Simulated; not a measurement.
Settings compared: Sc3CoC4

The input file (plane waves):

```yaml
crystal:
  lattice:
    - [0.0, 4.417341, 0.0]
    - [3.429318, 0.0, 0.0]
    - [1.714659, 2.208671, -6.056814]
  atoms:
    - { symbol: Co, position: [0.0, 0.5, 0.0] }
    - { symbol: Sc, position: [0.5, 0.0, 0.0] }
    - { symbol: Sc, position: [0.81198, 0.81198, 0.37604] }
    - { symbol: Sc, position: [0.18802, 0.18802, 0.62396] }
    - { symbol: C, position: [0.45857, 0.6248, 0.7504] }
    - { symbol: C, position: [0.79103, 0.6248, 0.7504] }
    - { symbol: C, position: [0.54143, 0.3752, 0.2496] }
    - { symbol: C, position: [0.20897, 0.3752, 0.2496] }
  symmetry: { tolerance: 0.0003 }
kpoints:
  mp_grid: { grid: [6, 6, 6], shift: [0, 0, 0] }
magnetization:
  spin_polarized: false
scf:
  occupations: { method: fermi_dirac }
hamiltonian:
  pseudopotentials: { kind: paw }
  xc: pbe
basis:
  ecutwfc: 420
output:
  forces: true
  stress: true
  eigenvalues: true
```

The command:

```bash
dft run input.yaml --threads 1 --pin off --max-ram 2560MiB --backend cpu --events-out ev --progress --plain --runs-dir out
```

Origin of the cell: a database entry, scaled a little.

The smearing width isn't typed, so it takes its default of 0.1 eV.

Output of this run (shortened):

```
SCF iter   1: F=—  HF=-12541.018905 eV  Δρ=2.64e-3  dr2=4.38e-3
SCF iter   2: F=—  HF=-12541.019249 eV  Δρ=1.52e-3  dr2=1.81e-3
SCF iter   3: F=—  HF=-12541.019614 eV  Δρ=4.27e-4  dr2=1.30e-4
SCF iter   4: F=—  HF=-12541.019604 eV  Δρ=1.23e-4  dr2=3.42e-5
SCF iter   5: F=—  HF=-12541.019580 eV  Δρ=3.69e-5  dr2=1.81e-6
SCF iter   6: F=—  HF=-12541.019580 eV  Δρ=2.27e-5  dr2=4.85e-7
SCF iter   7: F=-12541.019580 eV  HF=-12541.019580 eV  Δρ=7.87e-6  dr2=5.38e-8
SCF 1 converged in 7 iterations: F = -12541.019580 eV  dr2 = 5.38e-8
SCF converged after 7 iterations
Free energy (F): -12541.019580 eV
Harris-Foulkes:  -12541.019580 eV  (|F-HF|=4.64e-8)
Internal energy: -12540.913228 eV  (E = F + TS)
E sigma→0 (E₀):  -12540.966404 eV
Entropy (-TS):   -0.106352 eV (-13.294 meV/atom)
Fermi energy:    12.945889 eV
--- Per-component energies (eV) ---
  E_band       = -633.499631
  E_kinetic    = 1595.434304
  E_local      = -6354.006009  (includes V_loc(G=0)·N_el)
  E_nonlocal   = 801.983374
  E_hartree    = 2508.197863
  E_xc         = -668.716596
  E_vxc        = -837.096289  (∫ρ·V_xc dr)
  E_paw        = -4773.738776  (= ΣΔE_a)
  E_vpaw       = -856.227834  (= ΣTr[D̂ρ^β])
  E_aug_tail   = 0.000140  (compensation charges beyond the density's cutoff)
  E_ewald      = -5650.067528
  E_smearing   = -0.106352  (= −TS)
  Σ components = -12541.019580   (vs F -12541.019580, Δ=0.00e0)
--- Forces (eV/Å), atoms counted from 1 ---
  atom   1  Co     0.000000    -0.000000     0.000000
  atom   2  Sc     0.000000     0.000000     0.000000
  atom   3  Sc     0.000000    -0.000000     0.052716
  atom   4  Sc     0.000000     0.000000    -0.052716
  atom   5  C      0.000000     0.338034    -0.183355
  atom   6  C     -0.000000    -0.338034    -0.183355
  atom   7  C      0.000000    -0.338034     0.183355
  atom   8  C      0.000000     0.338034     0.183355
  max |Σ_I F_I| component: 5.55e-17 eV/Å
--- Stress (GPa, compression-positive) ---
       -3.325609      -0.000000       0.000000
        0.000000      -8.483513      -0.000000
        0.000000      -0.000000      -5.970624
  P = ⅓ Tr σ = -5.9266 GPa (-59.266 kbar)
```

The same input was run again with these changes:

1. `hamiltonian.hubbard` default → { sites: [{ species: Sc, l: d, u_eff: 2.0 }], double_counting: fll }; `crystal.symmetry` { tolerance: 0.0003 } → { detect: false }
2. `scf.occupations.method` fermi_dirac → methfessel_paxton; `scf.occupations.width` default → 0.1; `kpoints.mp_grid.grid` [6, 6, 6] → [2, 2, 2]
3. `scf.eigensolver.kind` default → davidson; `scf.algorithm` default → density_mixing
4. `scf.algorithm` default → direct_min

| run | end | SCF iterations | P (GPa) | max force component (eV/Å) | moment (μB) | ΔE(σ→0) (meV/atom) |
| --- | --- | --- | --- | --- | --- | --- |
| base | converged | 7 | -5.93 | 0.338 | – | 0 |
| 1 | converged | 13 | -3.25 | 0.251 | – | – |
| 2 | converged | 8 | -5.90 | 0.572 | – | 21.96 |
| 3 | converged | 7 | -5.93 | 0.338 | – | 0.00 |
| 4 | converged | 6 | -5.93 | 0.338 | – | 0.00 |

Energies are compared only where functional, datasets, charge and starting cell are the same.

Not properties of the system: run 2 (too coarse or loose: `kpoints.mp_grid.grid` = [2, 2, 2]).

Caveats of the base run: no spin polarisation, so a magnetic state may lie lower; the k mesh is coarse if the cell is a metal.

The base run ran for 5 s on 1 thread of Intel(R) Xeon(R) 6975P-C (Granite Rapids), on a shared host, peak memory 0.48 GiB, from the program's own first density.
